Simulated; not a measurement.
# Bands of BiF3

```
Bi F
1.0
     0.00000    2.89265    2.89265
     2.89265    0.00000    2.89265
     2.89265    2.89265    0.00000
Bi F
1 3
Direct
  0.00000 0.00000 0.00000
  0.50000 0.50000 0.50000
  0.25000 0.25000 0.25000
  0.75000 0.75000 0.75000
```

Atoms are numbered in the order listed.

The cell comes from COD entry 7202529, which wasn't checked; take it as a given geometry.

Spin–orbit coupling is left out, though it moves levels of the heavy atoms by tenths of an eV or more.

Theory: DFT, LDA, all-electron LAPW, scalar-relativistic.

Numerical set-up: a Γ-centred 8×8×8 k mesh, Fermi–Dirac smearing of 0.01 eV, basis error target 0.5 meV/atom, no spin polarisation.

Points in fractions of the reciprocal vectors of this cell: Γ (0, 0, 0), X (0.5, 0, 0.5), U (0.625, 0.25, 0.625), K (0.375, 0.375, 0.75), L (0.5, 0.5, 0.5), W (0.5, 0.25, 0.75). The path runs Γ–X–U–K–Γ–L–W–X. Energies are in eV from the top of the valence band; (×n) counts levels within 4 meV of each other, which need not be degenerate by symmetry.

(1) Metal or insulator at this level of theory?

(2) Tabulate bands 32 to 37, counted from the lowest band of the run, along the path.

Results:

(1) An insulator or semiconductor: gap 3.80 eV, indirect from W (0.5, 0.25, 0.75) to the line Γ–X (0.5, 0, 0.5).

(2) 
```csv
k (1/Å),point,band 32,band 33,band 34,band 35,band 36,band 37
0.00,Γ,-1.14,-1.14,-1.14,5.73,5.73,5.73
0.16,,-1.02,-1.02,-1.00,5.44,5.78,5.78
0.31,,-0.77,-0.77,-0.65,4.75,5.90,5.90
0.47,,-0.51,-0.51,-0.28,4.08,6.09,6.09
0.62,,-0.32,-0.32,-0.17,3.80,6.29,6.29
0.78,,-0.48,-0.21,-0.21,3.99,6.47,6.47
0.93,,-1.00,-0.16,-0.16,4.35,6.59,6.59
1.09,X,-1.42,-0.15,-0.15,4.52,6.64,6.64
1.14,,-1.43,-0.15,-0.14,4.53,6.62,6.63
1.20,,-1.45,-0.15,-0.14,4.56,6.56,6.59
1.25,,-1.29,-0.16,-0.13,4.61,6.46,6.54
1.31,,-1.13,-0.17,-0.12,4.68,6.34,6.47
1.36,,-0.98,-0.18,-0.13,4.76,6.20,6.38
1.42,,-0.84,-0.20,-0.15,4.87,6.04,6.28
1.47,U,-0.73,-0.22,-0.19,4.98,5.87,6.18
1.57,,-0.66,-0.28,-0.16,5.06,5.76,6.13
1.66,,-0.58,-0.35,-0.12,5.15,5.61,6.10
1.76,,-0.50,-0.42,-0.09,5.25,5.47,6.08
1.85,,-0.50,-0.42,-0.09,5.25,5.47,6.08
1.95,,-0.58,-0.35,-0.12,5.15,5.61,6.10
2.04,,-0.66,-0.28,-0.16,5.06,5.76,6.13
2.14,K,-0.73,-0.22,-0.19,4.98,5.87,6.18
2.30,,-0.48,-0.39,-0.31,5.36,5.38,5.85
2.46,,-0.56,-0.45,-0.37,4.90,5.58,5.76
2.63,,-0.62,-0.38,-0.36,4.59,5.43,5.99
2.79,,-0.81,-0.51,-0.23,4.62,5.43,6.01
2.96,,-0.98,-0.74,-0.48,5.01,5.54,5.90
3.12,,-1.10,-1.01,-0.91,5.51,5.67,5.78
3.29,Γ,-1.14,-1.14,-1.14,5.73,5.73,5.73
3.42,,-1.09,-1.09,-0.96,5.61,5.72,5.72
3.56,,-0.96,-0.96,-0.61,5.29,5.67,5.67
3.69,,-0.78,-0.78,-0.32,4.95,5.62,5.62
3.82,,-0.60,-0.60,-0.22,4.70,5.58,5.58
3.96,,-0.45,-0.45,-0.28,4.58,5.54,5.54
4.09,,-0.35,-0.35,-0.33,4.52,5.53,5.53
4.23,L,-0.33,-0.31,-0.31,4.51,5.52,5.52
4.34,,-0.34,-0.33,-0.31,4.56,5.53,5.55
4.45,,-0.38,-0.37,-0.30,4.70,5.52,5.63
4.56,,-0.42,-0.41,-0.26,4.88,5.51,5.75
4.67,,-0.45,-0.44,-0.19,5.08,5.48,5.90
4.78,,-0.46,-0.45,-0.10,5.25,5.44,6.05
4.89,,-0.47,-0.46,-0.03,5.36,5.41,6.16
5.00,W,-0.46,-0.46,0.00,5.40,5.40,6.20
5.07,,-0.59,-0.37,-0.01,5.18,5.63,6.22
5.15,,-0.73,-0.29,-0.02,4.99,5.87,6.28
5.23,,-0.90,-0.24,-0.05,4.83,6.10,6.36
5.31,,-1.10,-0.20,-0.08,4.70,6.31,6.46
5.38,,-1.32,-0.17,-0.11,4.60,6.48,6.55
5.46,,-1.44,-0.15,-0.14,4.54,6.60,6.61
5.54,X,-1.42,-0.15,-0.15,4.52,6.64,6.64
```

The run behind this (4 atoms in its input) took 46 s (wall time) on one thread of Arm Neoverse V1, with a peak memory of 0.4 GiB. The command was `dft run input.yaml --threads 1 --pin off --max-ram 4096MiB --backend cpu --events-out ev --progress --plain --runs-dir out`. The host was shared with other jobs. The program was a development build.
